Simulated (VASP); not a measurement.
Wanted: the native input for a VASP 6.6.1 run.

| Quantity | Value |
| --- | --- |
| Task | single point |
| Functional | PBE |
| Potentials or basis | VASP PAW PBE potentials, release 64 (Br_GW, Li_GW) |
| Cutoff | 450 eV |
| k mesh | 4 × 4 × 4 |
| Occupations | gaussian, width 0.02 eV |
| Spin | no spin polarisation |
| Further INCAR settings | ALGO = Fast; EDIFF = 1e-06; NBANDS = 11 |

The structure of LiBr lies in POSCAR:

```
LiBr
1.0
    0.0000000000      2.7506500000      2.7506500000
    2.7506500000      0.0000000000      2.7506500000
    2.7506500000      2.7506500000      0.0000000000
Br Li
1 1
Direct
    0.5000000000      0.5000000000      0.5000000000
    0.0000000000      0.0000000000      0.0000000000
```

One way to write it, as run:

INCAR

```
SYSTEM = LiBr
PREC     = Accurate       ! precision mode
ENCUT    = 450            ! plane-wave cutoff, eV
EDIFF    = 1E-6           ! SCF threshold, eV
ISMEAR   = 0              ! smearing method
SIGMA    = 0.02           ! smearing width, eV
LREAL    = .FALSE.        ! projectors in reciprocal space
LASPH    = .TRUE.         ! aspherical terms in the spheres
NELM     = 100            ! most SCF steps
ALGO     = Fast           ! electronic algorithm
ISIF     = 2              ! what is computed and relaxed
LWAVE    = .FALSE.        ! write WAVECAR
LCHARG   = .FALSE.        ! write CHGCAR
GGA      = PE             ! functional
NBANDS   = 11             ! bands
```

KPOINTS

```
Automatic mesh
0
G
  4 4 4
  0 0 0
```

Potentials or basis: VASP PAW PBE potentials, release 64 (Br_GW, Li_GW).

The run is started by

```bash
$ cat potpaw_PBE.64/Br_GW/POTCAR potpaw_PBE.64/Li_GW/POTCAR > POTCAR
$ mpirun -np 1 vasp_std > vasp.out
```

Results of the run:

| Property | Result |
| --- | --- |
| Pressure | 0.3 GPa |
| Band gap on the k mesh | 4.91 eV, direct |

Caveat: the k mesh is coarse (spacing up to 0.49 Å⁻¹), so the values aren't converged.

It used 7 s of CPU time on 1 thread of AMD EPYC 7R13 Processor (Zen 3), with other jobs on the host, which was overloaded at the time.
